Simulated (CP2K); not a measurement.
The system is Bi2O3.

```xyz
5
Lattice="3.8535 0.0000 0.0000 -1.9268 3.3372 0.0000 0.0000 0.0000 5.9273" Properties=species:S:1:pos:R:3 pbc="T T T"
Bi    0.0000    2.2248    1.4434
Bi    1.9268    1.1124    4.4839
O     0.0000    0.0000    0.0000
O     0.0000    2.2248    3.7432
O     1.9268    1.1124    2.1841
```

Measurements of this composition are mostly on another form, of space group No. 14.

Base run:

| Item | Value |
| --- | --- |
| Program | CP2K 2026.2 |
| Functional | PBE |
| Potentials or basis | POTENTIAL_UZH Bi GTH-PBE-q5, O GTH-PBE-q6; TZVP-MOLOPT-PBE-GTH basis |
| Density cutoff | 9524 eV |
| k mesh | 8 × 8 × 5 |
| Occupations | fermi-dirac, width 0.05 eV |
| Spin | no spin polarisation |

Its results: band gap on the k mesh 1.23 eV, indirect (least direct gap 1.68 eV); pressure 7.3 GPa; largest force 0.536 eV/Å.

Task: After a change of settings the same cell gave: band gap on the k mesh 1.18 eV, indirect (least direct gap 1.63 eV); pressure 7.9 GPa; largest force 0.545 eV/Å. Which change was it?
A. potentials or basis from POTENTIAL_UZH Bi GTH-PBE-q5, O GTH-PBE-q6; TZVP-MOLOPT-PBE-GTH basis to POTENTIAL_UZH Bi GTH-PBE-q5, O GTH-PBE-q6; ccGRB-D basis; basis sets from Bi TZVP-MOLOPT-PBE-GTH-q5, O TZVP-MOLOPT-PBE-GTH-q6 to Bi ccGRB-D-q5, O ccGRB-D-q6
B. potentials or basis from POTENTIAL_UZH Bi GTH-PBE-q5, O GTH-PBE-q6; TZVP-MOLOPT-PBE-GTH basis to POTENTIAL_UZH Bi GTH-PBE-q5, O GTH-PBE-q6; DZVP-MOLOPT-PBE-GTH basis; basis sets from Bi TZVP-MOLOPT-PBE-GTH-q5, O TZVP-MOLOPT-PBE-GTH-q6 to Bi DZVP-MOLOPT-PBE-GTH-q5, O DZVP-MOLOPT-PBE-GTH-q6
C. potentials or basis from POTENTIAL_UZH Bi GTH-PBE-q5, O GTH-PBE-q6; TZVP-MOLOPT-PBE-GTH basis to POTENTIAL_UZH Bi GTH-PBE-q5, O GTH-PBE-q6; TZV2P-MOLOPT-PBE-GTH basis; basis sets from Bi TZVP-MOLOPT-PBE-GTH-q5, O TZVP-MOLOPT-PBE-GTH-q6 to Bi TZV2P-MOLOPT-PBE-GTH-q5, O TZV2P-MOLOPT-PBE-GTH-q6

Result: B.

Caveats: spin-orbit coupling is left out, which as a rule narrows the gap of such compounds by several tenths of an eV; an odd mesh through Γ misses points on the zone boundary, where band edges often lie; the basis of atomic orbitals isn't converged, which shifts pressures, moduli and gaps.

Cost: 4 timed runs behind this (PBE single point; inputs of 5 atoms) needed 34 s to 2.3 min of wall time each, on one thread of Arm Neoverse V2. Launch command: `OMP_NUM_THREADS=1 cp2k.psmp -i bi2o3_scf.inp -o bi2o3_scf.out`. The hosts were shared with other jobs.
